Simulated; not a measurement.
All numbers below come from DFT PBE, scalar-relativistic, plane waves, PAW. Cutoff 420 eV, Γ-centred meshes of about 0.25 Å⁻¹ or finer for metals and 0.3 Å⁻¹ for insulators (2π included), Gaussian smearing. No spin polarisation.

This relaxed SbPd cell comes from a structure search over trial cells.

```cif
data_structure
_symmetry_space_group_name_H-M 'P6_3/mmc'
_symmetry_Int_Tables_number 194
_cell_length_a 4.1418
_cell_length_b 4.1418
_cell_length_c 5.6888
_cell_angle_alpha 90.000
_cell_angle_beta 90.000
_cell_angle_gamma 120.000
_cell_volume 84.51
loop_
_atom_site_label
_atom_site_type_symbol
_atom_site_symmetry_multiplicity
_atom_site_Wyckoff_symbol
_atom_site_fract_x
_atom_site_fract_y
_atom_site_fract_z
_atom_site_occupancy
Sb1 Sb 2 d 0.33333 0.66667 0.75000 1
Pd1 Pd 2 a 0.00000 0.00000 0.00000 1
```

Task: Does it survive phonon and random-displacement tests?

Result: As far as tested, yes. The phonons on a 2×2×1 q mesh of the computed 4-atom cell show no imaginary mode. (Phonon run: 12×12×6 k mesh, Gaussian smearing of 0.10 eV.) After random moves of the atoms it relaxes back. The optical modes at Γ run from 78 to 187 cm⁻¹, and the highest mode on the mesh lies at 199 cm⁻¹. The cell is of the nickel arsenide type. Around Sb lie 6 Pd at 2.78 Å; around Pd lie 6 Sb at 2.78 Å and 2 Pd at 2.84 Å. It has the structure into which a cell as deposited in COD relaxes.

Spin–orbit coupling, which can matter for Sb, is left out. Phonons of metals hang on the k mesh and the smearing.

Wall times, where recorded: PBE cell relaxation (2 runs, 4 atoms), 2.1 to 2.5 min each on one thread; PBE phonon run, 8.2 min on 3 threads. They ran on Intel Xeon at 2.5 GHz (Skylake/Cascade Lake). Launch command of the longest: `dft run input.yaml --threads 3 --pin off --max-ram 7680MiB --backend cpu --events-out ev --progress --plain --runs-dir out`. Each time covers all that its run computed. The hosts were shared, so the times are rough. The program was a development build.
